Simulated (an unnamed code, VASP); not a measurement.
**One calculation of AgO, two programs**

```
CELL_PARAMETERS angstrom
0.00000 2.35884 2.35884
2.35884 0.00000 2.35884
2.35884 2.35884 0.00000
ATOMIC_POSITIONS crystal
Ag 0.00000 0.00000 0.00000
O 0.75000 0.75000 0.75000
```

Change from the starting cell: volume scaled by 0.94.

Alike in both runs: task single point; functional PBE; k mesh 10 × 10 × 10; occupations fermi-dirac, width 0.05 eV; no spin polarisation.

|  | VASP | unnamed code |
| --- | --- | --- |
| version | VASP 6.6.1 | unnamed code |
| potentials or method | VASP PAW PBE potentials, release 64 (Ag, O) | unnamed-code PAW |
| plane-wave cutoff (eV) | 520 | 420 |
| valence electrons in the cell | 17 | 25 |

```csv
,VASP,unnamed code,unnamed code less VASP
gap on the k mesh at the Fermi level (eV),none,none,-
pressure (GPa),30.1,30.2,+0.14
```

A gap of «none» marks a metal or a gap that the smearing closes. The two sets of potentials don't hold the same shells in valence.

Caveats: an odd number of electrons without spin polarisation forces a metal; a magnetic or distorted state may lie lower; the pressure holds a Pulay correction of +0.5 GPa for the finite cutoff (unnamed code).

Cost of the runs:

|  | VASP | unnamed code |
| --- | --- | --- |
| wall time | not given | 1.9 s |
| run on | 1 core | 1 thread |
| processor | Intel Xeon Platinum 8488C (Sapphire Rapids) | Intel Xeon at 2.3 GHz |
| launch command | `mpirun -np 1 vasp_std > vasp.out` | `dft run input.yaml --threads 1 --pin off --max-ram 3584MiB --backend cpu --events-out ev --progress --plain --runs-dir out` |

Each time is that of a single run on a shared host, so it is rough. A run may also have computed things that aren't shown. The unnamed code was a development build.
